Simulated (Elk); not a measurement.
Runs of Elk 11.2.3 (patched build) on MgS (Niningerite). It takes space group Fm-3m (No. 225, cubic). Conventional cell: a = 5.203 Å, b = 5.203 Å, c = 5.203 Å, α = 90.00°, β = 90.00°, γ = 90.00°. S (site symmetry m-3m) has 6 Mg at 2.60 Å as nearest neighbours. Mg (site symmetry m-3m) is surrounded by 6 S at 2.60 Å. 

| task | level | potentials or basis | cell | tasks | muffin-tin radii | gmaxvr | lmaxapw | lmaxo | rgkmax | gap on the mesh (eV) |
| --- | --- | --- | --- | --- | --- | --- | --- | --- | --- | --- |
| single point | PBEsol | APW+lo converged | atoms moved at random, drawn with an rms of 0.05 Å | [0] | Mg 2.2, S 2.2 bohr | 20 | 10 | 10 | 10 | 2.83 |
| band structure | LDA | APW+lo | as given | [0, 21] | S 2.2, Mg 2.2 bohr | 14 | 9 | 8 | 8 | 2.69 |
| band structure | TB-mBJ | APW+lo | as given | [0, 21] | S 2.2, Mg 2.2 bohr | 14 | 9 | 8 | 8 | 4.13 |
| band structure | PBEsol | APW+lo | as given | [0, 21] | S 2.2, Mg 2.2 bohr | 14 | 9 | 8 | 8 | 2.84 |
| single point | PBEsol | APW+lo converged | as given | [0, 33, 43, 53] | Mg 2.2, S 2.2 bohr | 20 | 10 | 8 | 10 | 2.83 |
| band structure | PBE | APW+lo | as given | [0, 21] | S 2.2, Mg 2.2 bohr | 14 | 9 | 8 | 8 | (a) |

Alike in all rows: no spin polarisation; k mesh 9 × 9 × 9; smearing fermi-dirac 0.05 eV.

Task: Estimate the missing entries.

Result: (a) 2.92.

Caveats: the mesh misses the band edges, which the band path finds closer together (some runs); an odd mesh through Γ misses points on the zone boundary, where band edges often lie (some runs); this is a model potential without an energy functional, so only levels have meaning (some runs).

Wall-clock times with 2 atoms in the input: LDA band structure, 8.1 s; PBEsol band structure, 8.3 s; PBE band structure, 8.4 s; TB-mBJ band structure, 33 s; PBEsol single point (2 runs), 43 s to 33 min each. They ran on 2 threads of Arm Neoverse V2 or Intel Xeon Platinum 8581C (Emerald Rapids). Launch command: `OMP_NUM_THREADS=2 elk`. Each time covers all that its run computed. The hosts were shared, so the times are rough.
